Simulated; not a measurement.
NaSbF$_{6}$ in the program, settings compared

The command:

```bash
dft run input.yaml --threads 1 --pin off --max-ram 2560MiB --backend cpu --events-out ev --progress --plain --runs-dir out
```

input.yaml:

```yaml
crystal:
  lattice:
    - [0.0, 4.068999, 4.068999]
    - [4.068999, 0.0, 4.068999]
    - [4.068999, 4.068999, 0.0]
  atoms:
    - { symbol: Sb, position: [0.0, 0.0, 0.0] }
    - { symbol: F, position: [0.783, 0.217, 0.217] }
    - { symbol: F, position: [0.217, 0.783, 0.217] }
    - { symbol: F, position: [0.217, 0.783, 0.783] }
    - { symbol: F, position: [0.783, 0.217, 0.783] }
    - { symbol: F, position: [0.217, 0.217, 0.783] }
    - { symbol: F, position: [0.783, 0.783, 0.217] }
    - { symbol: Na, position: [0.5, 0.5, 0.5] }
  symmetry: { tolerance: 0.0003 }
kpoints:
  mp_grid: { grid: [4, 4, 4], shift: [0, 0, 0] }
magnetization:
  spin_polarized: false
scf:
  occupations: { method: fermi_dirac }
hamiltonian:
  pseudopotentials: { kind: paw }
  xc: r2scan
basis:
  ecutwfc: 500
output:
  forces: true
  stress: true
  eigenvalues: true
  write_density: true
  write_potential: true
  elf: true
  volumetric_format: npy
relax:
  max_steps: 40
  cell: {}
```

Origin of the cell: a database entry, scaled a little.

The smearing width isn't typed, so it takes its default of 0.1 eV.

Output of this run (shortened):

```
SCF iter   1: F=—  HF=-12848.842873 eV  Δρ=9.45e-3  dr2=8.53e-2  dr2_τ=4.14e-1  defer=3
SCF iter   2: F=—  HF=-12848.983958 eV  Δρ=4.38e-3  dr2=1.01e-2  dr2_τ=2.06e-3  defer=20
SCF iter   3: F=—  HF=-12848.985050 eV  Δρ=1.50e-3  dr2=1.40e-3  dr2_τ=2.01e-4  defer=20
SCF iter   4: F=—  HF=-12848.985075 eV  Δρ=2.30e-4  dr2=3.80e-5  dr2_τ=5.40e-6  defer=20
SCF iter   5: F=—  HF=-12848.985146 eV  Δρ=5.24e-5  dr2=3.07e-6  dr2_τ=6.02e-7  defer=20
SCF iter   6: F=—  HF=-12848.985150 eV  Δρ=9.01e-6  dr2=1.07e-7  dr2_τ=1.40e-8  defer=20
SCF iter   7: F=-12848.985150 eV  HF=-12848.985150 eV  Δρ=3.02e-6  dr2=1.00e-8  dr2_τ=9.70e-10
relax step   1: F+E_penalty+E_count = -12848.985150 eV  Δ(F+E_penalty+E_count) = +0.000e0 eV  max|allowed force component| = 5.070e0 eV/Å  Δτ_max = 0.0000 Å  P = +20.604 GPa  Ω = 134.739 Å³ […]
relax step   2: F+E_penalty+E_count = -12850.574389 eV  Δ(F+E_penalty+E_count) = -1.589e0 eV  max|allowed force component| = 9.420e-1 eV/Å  Δτ_max = 0.0629 Å  P = +3.758 GPa  Ω = 141.941 Å³ […]
relax step   3: F+E_penalty+E_count = -12850.649922 eV  Δ(F+E_penalty+E_count) = -7.553e-2 eV  max|allowed force component| = 2.359e-1 eV/Å  Δτ_max = 0.0147 Å  P = +0.915 GPa  Ω = 143.647 Å³ […]
relax step   4: F+E_penalty+E_count = -12850.654961 eV  Δ(F+E_penalty+E_count) = -5.039e-3 eV  max|allowed force component| = 5.403e-3 eV/Å  Δτ_max = 0.0055 Å  P = -0.051 GPa  Ω = 144.279 Å³ […]
relax step   5: F+E_penalty+E_count = -12850.654989 eV  Δ(F+E_penalty+E_count) = -2.771e-5 eV  max|allowed force component| = 2.370e-3 eV/Å  Δτ_max = 0.0002 Å  P = -0.019 GPa  Ω = 144.252 Å³ […]
relax step   6: F+E_penalty+E_count = -12850.660291 eV  Δ(F+E_penalty+E_count) = -5.302e-3 eV  max|allowed force component| = 7.632e-4 eV/Å  Δτ_max = 0.0000 Å  P = -0.080 GPa  Ω = 144.252 Å³  stress off target by 8.00e-2 GPa […]
relax step   7: F+E_penalty+E_count = -12850.660468 eV  Δ(F+E_penalty+E_count) = -1.773e-4 eV  max|allowed force component| = 5.832e-3 eV/Å  Δτ_max = 0.0005 Å  P = -0.033 GPa  Ω = 144.081 Å³ […]
relax step   8: F+E_penalty+E_count = -12850.660374 eV  Δ(F+E_penalty+E_count) = +9.397e-5 eV  max|allowed force component| = 5.851e-3 eV/Å  Δτ_max = 0.0000 Å  P = -0.033 GPa  Ω = 144.081 Å³  stress off target by 3.28e-2 GPa […]
WARN: The input density's exchange-correlation potential varies sharply where the density is thin. Do not read a vacuum level from v_tot or v_xc, or from such a field of the output density. O […]
SCF 8 converged in 4 iterations: F = -12850.660374 eV  dr2 = 1.56e-11
basis re-selected at this cell: Δ(F+E_penalty+E_count) = +9.397e-5 eV, ΔP = +0.000 GPa vs the last step (what re-selecting the basis moved, of the pressure what is left beyond the Pulay corre […]
SCF converged after 4 iterations
Free energy (F): -12850.660374 eV
Harris-Foulkes:  -12850.660374 eV  (|F-HF|=6.73e-11)
Internal energy: -12850.660374 eV  (E = F + TS)
E sigma→0 (E₀):  -12850.660374 eV
Fermi energy:    0.770549 eV
--- Per-component energies (eV) ---
  E_band       = -962.124195
  E_kinetic    = 1578.167762
  E_local      = -8693.140843  (includes V_loc(G=0)·N_el)
  E_nonlocal   = 927.780591
  E_hartree    = 3505.911620
  E_xc         = -636.781776
  E_vxc        = -852.569512  (∫ρ·V_xc dr)
  E_paw        = -6101.296670  (= ΣΔE_a)
  E_vpaw       = -998.240509  (= ΣTr[D̂ρ^β])
  E_aug_tail   = 0.005998  (compensation charges beyond the density's cutoff)
  E_vtau       = 64.049331  (kinetic-family band-sum trace: ∫τ·v_τ [+ j·A + Jᵃ·Aᵃ] dr)
  E_ewald      = -3431.598475
  E_core_change = 0.291421  (= ΣΔE_core)
  E_smearing   = -0.000000  (= −TS)
  Σ components = -12850.660374   (vs F -12850.660374, Δ=0.00e0)
--- Forces (eV/Å), atoms counted from 1 ---
  atom   1  Sb    -0.000000    -0.000000     0.000000
  atom   2  F      0.005851     0.000000     0.000000
  atom   3  F      0.000000     0.005851     0.000000
  atom   4  F     -0.005851    -0.000000    -0.000000
  atom   5  F     -0.000000    -0.005851     0.000000
  atom   6  F      0.000000    -0.000000     0.005851
  atom   7  F     -0.000000     0.000000    -0.005851
  atom   8  Na     0.000000    -0.000000     0.000000
  max |Σ_I F_I| component: 1.45e-18 eV/Å
--- Stress (GPa, compression-positive) ---
       -0.032807      -0.000000      -0.000000
       -0.000000      -0.032807      -0.000000
       -0.000000      -0.000000      -0.032807
  P = ⅓ Tr σ = -0.0328 GPa (-0.328 kbar)
--- Relaxed structure (6 steps of the walk, 6 accepted, 2 SCFs on fresh bases) ---
  F+E_penalty+E_count = -12850.660374 eV   max|allowed force component| = 5.851e-3 eV/Å   (the final SCF, on the basis selected at the relaxed cell)
  cell:  # Å, volume = 144.0814 Å³
    - [0.0, 4.160951, 4.160951]
    - [4.160951, 0.0, 4.160951]
    - [4.160951, 4.160951, 0.0]
  atoms:
    - { symbol: Sb, position: [1.323e-18, -3.697e-19, -4.779e-19] }
    - { symbol: F, position: [0.772754, 0.227246, 0.227246] }
    - { symbol: F, position: [0.227246, 0.772754, 0.227246] }
    - { symbol: F, position: [0.227246, 0.772754, 0.772754] }
    - { symbol: F, position: [0.772754, 0.227246, 0.772754] }
    - { symbol: F, position: [0.227246, 0.227246, 0.772754] }
    - { symbol: F, position: [0.772754, 0.772754, 0.227246] }
    - { symbol: Na, position: [0.5, 0.5, 0.5] }
```

The same input was run again with these changes:

1. `accuracy` default → high; `scf.initial_density.chi_scale` default → 0.3; `basis.xc_grid` default → 4
2. `kpoints.mp_grid.shift` [0, 0, 0] → [0.5, 0.5, 0.5]
3. `scf.lower_state_search` default → light; `scf.mixing.algorithm` default → anderson; `scf.mixing.beta` default → 0.9; `scf.initial_density.chi_scale` default → 0.0
4. `scf.convergence.dr2_threshold` default → 0.0001

```json
{"run": "base", "end": "converged", "SCF iterations": "45", "volume (Å³/atom)": "18.01", "max force component (eV/Å)": "0.006", "moment (μB)": "–", "ΔE(σ→0) (meV/atom)": "0"}
{"run": "1", "end": "converged", "SCF iterations": "50", "volume (Å³/atom)": "18.01", "max force component (eV/Å)": "0.006", "moment (μB)": "–", "ΔE(σ→0) (meV/atom)": "0.00"}
{"run": "2", "end": "converged", "SCF iterations": "45", "volume (Å³/atom)": "18.01", "max force component (eV/Å)": "0.006", "moment (μB)": "–", "ΔE(σ→0) (meV/atom)": "-0.01"}
{"run": "3", "end": "converged", "SCF iterations": "45", "volume (Å³/atom)": "18.01", "max force component (eV/Å)": "0.006", "moment (μB)": "–", "ΔE(σ→0) (meV/atom)": "0.00"}
{"run": "4", "end": "converged", "SCF iterations": "29", "volume (Å³/atom)": "18.01", "max force component (eV/Å)": "0.007", "moment (μB)": "–", "ΔE(σ→0) (meV/atom)": "0.00"}
```

Energies are compared only where functional, datasets, charge and starting cell are the same.

Caveats of the base run: no spin-orbit coupling, though heavy elements are present; the database entry stands far from equilibrium and may be faulty; the exchange-correlation potential is rough where the density is thin; the relaxation held the start's symmetry, so the end may be a saddle point.

Run 2: the k mesh keeps only part of the crystal's symmetry.
Run 4: the SCF threshold is loose for forces.

Time of the base run: 120 s of wall time on 1 CPU thread(s) of a shared host, from the program's own first density.
